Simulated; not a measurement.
## What is wrong with this input? (TiO)

Someone meant to compute TiO with r2SCAN, plane waves and PAW and wrote this input. Its settings were carried over from an input for a code that works in rydberg.

```yaml
crystal:
  lattice:
    - [2.8516080131, 0.0, 0.0]
    - [-1.4258040066, 2.469564981, 0.0]
    - [0.0, 0.0, 5.567503]
  atoms:
    - { symbol: Ti, position: [0.3333333333, 0.6666666667, 0.25] }
    - { symbol: Ti, position: [0.6666666667, 0.3333333333, 0.75] }
    - { symbol: O, position: [0.0, 0.0, 0.0] }
    - { symbol: O, position: [0.0, 0.0, 0.5] }
basis:
  ecutwfc: 25
kpoints:
  mp_grid: { grid: [18, 18, 8] }
hamiltonian:
  xc: r2scan
scf:
  occupations: { method: gaussian, width: 0.1 }
  max_iter: 78
output:
  forces: true
  stress: true
  eigenvalues: true
```

Command:

```bash
dft run input.yaml --threads 1 --pin off --max-ram 2560MiB --backend cpu --events-out ev --progress --plain --runs-dir out
```

The program printed:

```text
Error: inconsistent input (basis.ecutwfc, kpoints): the smallest per-k basis holds n_pw = 4 plane waves (k-point 3, counted from 0 among those solved) but the deck needs at least 19 band(s) per channel, and no run solves more bands than the smallest per-k basis has plane waves; raise basis.ecutwfc until the smallest per-k basis, which caps the automatic band count, holds at least 19 plane waves
```

Question: What is the cause?
A. A charge on a gapped cell under fixed occupations
B. Fixed occupations on a metal
C. A cutoff meant in rydberg typed as eV
D. An atom listed twice
E. A smearing wider than the gap allows

Answer: C. A bare number is read in eV; 1 Ry is 13.606 eV. The cure is a cutoff in eV, here the recommended one.

Mended input, as a difference (which also takes the iteration limit of the reference run):

```diff
 basis:
-  ecutwfc: 25
+  ecutwfc: 500
 scf:
-  max_iter: 78
```

Result of the mended run: a pressure of -5.33 GPa, no gap.

The mended run took 22 s on 1 thread of Arm Neoverse V2 (shared host), peak memory 0.53 GiB.

This form isn't the usual stable structure of the compound.